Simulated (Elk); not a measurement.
# Deep levels in YbSn

```xyz
2
Lattice="3.5072 0.0000 0.0000 0.0000 3.5072 0.0000 0.0000 0.0000 4.4000" Properties=species:S:1:pos:R:3 pbc="T T T"
Yb    1.7536    1.7536    2.2000
Sn    0.0000    0.0000    0.0000
```

Atoms are numbered in the order listed.

The geometry is COD entry 1541076, unchecked; take it as a test cell.

Semilocal functionals without a Hubbard term describe localised f shells poorly; where the shell is localised, the real material differs.

These are results of DFT, PBE, all-electron APW+lo, Dirac cores, scalar-relativistic bands (Elk 11.2.3 with local patches), not measurements.

Settings: a Γ-centred 9×9×8 k mesh, Fermi–Dirac smearing of 0.0544 eV, R·Kmax = 8 on the mean sphere radius, lmax = 10, no spin polarisation; no run of a second program bears this one out, and levels, gaps and moments can depend on Elk's basis and start.

Levels are Kohn–Sham eigenvalues in eV below the Fermi level. Cores are solved by the Dirac equation on point nuclei, without Breit or QED terms; the bands are scalar-relativistic. These are initial-state values: measured binding energies are usually larger (except deep s levels of the heaviest atoms), while splittings and shifts carry over better.

Yb1 (sphere radius 2.80 bohr, 68.33 e inside): 1s 61167.0, 2s 10355.1, 2p1/2 9875.6, 2p3/2 8828.5, 3s 2332.4, 3p1/2 2121.1, 3p3/2 1898.83, 3d3/2 1539.72, 3d5/2 1491.16, 4s 457.08, 4p1/2 371.60, 4p3/2 321.25, 4d3/2 180.79, 4d5/2 171.62
Sn2 (sphere radius 2.60 bohr, 48.18 e inside): 1s 28991.0, 2s 4371.4, 2p1/2 4082.9, 2p3/2 3852.2, 3s 839.78, 3p1/2 722.59, 3p3/2 680.47, 3d3/2 473.44, 3d5/2 464.74, 4s 129.01

Question: What are the spin–orbit splittings of the core shells of Yb1?

Answer: 2p 1047.1 eV, 3p 222.3 eV, 3d 48.6 eV, 4p 50.4 eV, 4d 9.2 eV.

Shifts from these values (positive: deeper below the Fermi level) under changes of the run:

| change | Yb1 1s (eV) | Yb1 4d5/2 (eV) | Sn2 1s (eV) | Sn2 4s (eV) |
| --- | --- | --- | --- | --- |
| volume scaled by 1.03 | -0.01 | -0.02 | 0.00 | -0.01 |
| volume scaled by 0.9405 | +0.03 | +0.05 | +0.02 | +0.04 |
| volume scaled by 1.06 | -0.02 | -0.04 | 0.00 | -0.02 |
| functional PBEsol | -23.67 | -0.18 | -15.27 | -0.22 |
| volume scaled by 0.97 | +0.01 | +0.02 | +0.01 | +0.02 |
| functional LDA | -53.95 | -0.39 | -34.27 | -0.48 |

Cost: 7 timed runs behind this (inputs of 2 atoms) took 53 s to 2.5 min of wall time each (median 81 s), on one thread of Arm Neoverse V2 (where recorded). Launch command of the longest: `OMP_NUM_THREADS=1 elk`. Some hosts were shared, so the times are rough.
